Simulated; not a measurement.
MnAu:

```xyz
2
Lattice="3.1887 0.0000 0.0000 0.0000 3.1887 0.0000 0.0000 0.0000 3.3099" Properties=species:S:1:pos:R:3 pbc="T T T"
Au    0.0000    0.0000    0.0000
Mn    1.5944    1.5944    1.6549
```

The cell comes from a database or a generator and needn't be the stable form of this composition.

```yaml
Program: an electronic-structure code
Task: relaxation of cell and atoms
Functional: B3LYP
Potentials_or_basis: built-in PAW
Cutoff: "420 eV (not typed: the program's choice for these potentials)"
k_mesh: 4 × 4 × 4
Occupations: fermi-dirac, width 0.05 eV
Spin: collinear spin, ferromagnetic start
Starting_moments: "[0.0, 4.0] μB"
```

At the start: volume 16.83 Å³/atom.

Q: Where does the relaxation end?

A: It ends after 5 steps and the volume is 17.79 Å³/atom (+5.7 %); space group Pm-3m (No. 221, to 0.05 Å); moment 4.53 μB per cell.

Step by step:
```csv
step,energy change (eV),largest force (eV/Å),volume (Å³)
1,0.0000,0.0000,33.65
2,-0.0257,0.0000,37.00
3,-0.0454,0.0000,35.73
4,-0.0459,0.0000,35.58
5,-0.0471,0.0000,35.58
```

Final structure:
```xyz
2
Lattice="3.2825 0.0000 0.0000 0.0000 3.2825 0.0000 0.0000 0.0000 3.3018" Properties=species:S:1:pos:R:3 pbc="T T T"
Au    0.0000    0.0000    0.0000
Mn    1.6413    1.6413    1.6509
```

Caveat: the k mesh is coarse (spacing up to 0.49 Å⁻¹), so the values aren't converged, least of all with exact exchange; the magnetic or orbital state may not be the lowest; the plane-wave basis is chosen anew once the cell has moved, so the energies of steps on either side of that aren't comparable; the PAW data sets come from PBE, with cores solved anew for the run's functional, which leaves a small shift of forces and pressure.

Timing: the B3LYP cell relaxation behind this (2 atoms in its input) took 3.8 min on one NVIDIA H100 GPU, with 2 threads of AMD EPYC 7R13 (Zen 3). The host was shared, and the program was a development build.
